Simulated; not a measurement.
A run of the program:

File input.yaml:

```yaml
crystal:
  lattice:
    - [3.187, 0.0, 0.0]
    - [0.0, 3.187, 0.0]
    - [0.0, 0.0, 3.187]
  atoms:
    - { symbol: Ta, position: [0.5, 0.5, 0.5] }
    - { symbol: Ru, position: [0.0, 0.0, 0.0] }
hamiltonian:
  xc: hse06
  pseudopotentials: { kind: paw }
kpoints:
  mp_grid: { grid: [5, 5, 5] }
scf:
  occupations: { method: fermi_dirac, width: 0.05 }
  n_extra_bands: 6
output:
  forces: true
  stress: true
  eigenvalues: true
  dos: { projected: true, de: 0.05 }
```

Potentials or basis: built-in PAW.

The run is started by

```sh
$ dft run input.yaml --threads 2 --pin off --max-ram 5632MiB --backend cpu --events-out ev --progress --plain --runs-dir out
```

Hardware: 2 threads of AMD EPYC 7R43 64-Core Processor (Zen 3) (shared host).

Task: Estimate the wall time of this run.

Result: It took 17 s on 2 threads of AMD EPYC 7R43 64-Core Processor (Zen 3), with other jobs on the host, peak memory 0.99 GiB. Counts: scf iterations 35, plane waves 619, k points 10, bands 21.
